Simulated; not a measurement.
Runs of the program on NaYbSe2. Symmetry: R-3m, No. 166, trigonal system. The conventional cell has a = 4.057 Å, b = 4.057 Å, c = 20.772 Å, α = 90.00°, β = 90.00°, γ = 120.00°. Yb (site symmetry -3m) has 6 Se at 2.82 Å as nearest neighbours. Se (site symmetry 3m) is surrounded by 3 Yb at 2.82 Å and 3 Na at 3.01 Å. Around Na (site symmetry -3m) lie 6 Se at 3.01 Å.

| task | level | cell | k mesh | points for each segment of the path | atoms under strain | gap on the mesh (eV) | pressure (GPa) | moment (μB) | relaxed volume (Å³/atom) |
| --- | --- | --- | --- | --- | --- | --- | --- | --- | --- |
| relaxation of cell and atoms | PBE | relaxed | 8 × 8 × 8 | - | - | - | 0.0 | 0.58 | (b) |
| relaxation of cell and atoms | RPBE | relaxed | 8 × 8 × 8 | - | - | - | 0.0 | 0.60 | 27.04 |
| relaxation of cell and atoms | PBE+D3(BJ) | relaxed | 8 × 8 × 8 | - | - | - | 0.0 | 0.57 | 24.25 |
| band structure | PBE | as given | 8 × 8 × 8 | 14 | - | none | (a) | 0.58 | - |
| elastic constants | PBE | as given | 6 × 6 × 6 | - | relaxed | none | (c) | 0.44 | - |

Alike in all rows: potentials or basis built-in PAW; spin collinear, ferromagnetic start; cutoff (eV) 420; smearing fermi-dirac 0.05 eV.

Task: Estimate the missing entries.

Result: (a) 2.2; (b) 25.76; (c) 1.6.

Caveats: spin-orbit coupling is left out, which moves the levels of the heavy elements; without U or exact exchange the f levels are misplaced, which can close gaps and shift moments and volumes; the plane-wave basis is chosen anew once the cell has moved, so the energies of steps on either side of that aren't comparable (some runs); the PAW data sets come from PBE, with cores solved anew for the run's functional, which leaves a small shift of forces and pressure (some runs); elastic constants of metals need much finer meshes, so these are rough (some runs).

A k mesh can miss the band edges, and the runs leave out spin-orbit coupling on Se, Yb.

A gap of «none» marks a metal or a gap under the smearing width.

Wall time of the runs with 4 atoms in the input: PBE cell relaxation, 62 s on 2 threads; PBE band structure, 77 s on one thread; RPBE cell relaxation, 82 s on 2 threads; PBE+D3(BJ) cell relaxation, 1.8 min on 2 threads; PBE elastic-constant run, 5.1 min on 2 threads. They ran on various Intel Xeon processors. Launch command of the longest: `dft run input.yaml --threads 2 --pin off --max-ram 5632MiB --backend cpu --events-out ev --progress --plain --runs-dir out`. The times give a sense of scale, and aren't a controlled comparison. The hosts were shared with other jobs. The program was a development build.
